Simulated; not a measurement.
## MoSe2: relaxation of the atoms with PBE

The system is MoSe2, a slab with vacuum.

```
CELL_PARAMETERS angstrom
3.32115 0.00000 0.00000
-1.66058 2.87620 0.00000
0.00000 0.00000 35.68405
ATOMIC_POSITIONS crystal
Mo 0.33333 0.66667 0.09444
Mo 0.33333 0.66667 0.71746
Mo 0.66667 0.33333 0.28254
Mo 0.66667 0.33333 0.90556
Se 0.66667 0.33333 0.04854
Se 0.66667 0.33333 0.67162
Se 0.33333 0.66667 0.23664
Se 0.33333 0.66667 0.85967
Se 0.66667 0.33333 0.14033
Se 0.66667 0.33333 0.76336
Se 0.33333 0.66667 0.32838
Se 0.33333 0.66667 0.95146
```

The cell isn't the ideal one: strained by -1 %.

```yaml
Program: an electronic-structure code
Task: relaxation of the atoms
Functional: PBE
Potentials_or_basis: built-in PAW
Cutoff: "420 eV (not typed: the program's choice for these potentials)"
k_mesh: 7 × 7 × 1
Occupations: fermi-dirac, width 0.05 eV
Spin: no spin polarisation
```

The energy gained by relaxing is 8.7 meV/atom, the ionic steps are 10 and the band gap on the k mesh is 1.57 eV, indirect (least direct gap 1.78 eV).

The path:
```csv
step,energy change (eV),largest force (eV/Å)
1,0.0000,0.5423
2,-0.0030,0.5220
3,-0.0792,0.0133
4,-0.0792,0.0132
5,-0.0874,0.0220
6,-0.0957,0.0098
7,-0.0957,0.0098
8,-0.1006,0.0065
9,-0.1033,0.0034
10,-0.1044,0.0017
```

Final structure:
```
Mo Se
1.0
     3.32115    0.00000    0.00000
    -1.66058    2.87620    0.00000
     0.00000    0.00000   35.68405
Mo Se
4 8
Direct
  0.33333 0.66667 0.10422
  0.33333 0.66667 0.68594
  0.66667 0.33333 0.31406
  0.66667 0.33333 0.89578
  0.66667 0.33333 0.05745
  0.66667 0.33333 0.63918
  0.33333 0.66667 0.26730
  0.33333 0.66667 0.84902
  0.66667 0.33333 0.15098
  0.66667 0.33333 0.73270
  0.33333 0.66667 0.36082
  0.33333 0.66667 0.94255
```

Levels at points of the mesh, in eV from the valence-band top:
```csv
k point,band 88,band 89,band 90,band 91,band 92,band 93,band 94,band 95,band 96,band 97
"(0.00, 0.00, 0.00)",-1.13,-0.39,-0.25,-0.10,0.00,2.84,2.84,2.84,2.84,2.85
```

Run time: 67 s on 4 threads of Arm Neoverse V1, with other jobs on the host, peak memory 1.1 GiB.

Caveat: odd divisions of the mesh miss points on the zone boundary, where band edges often lie, so the gap on the mesh can be too wide; without dispersion, layers of such crystals drift apart on relaxing, which shifts levels and gaps.
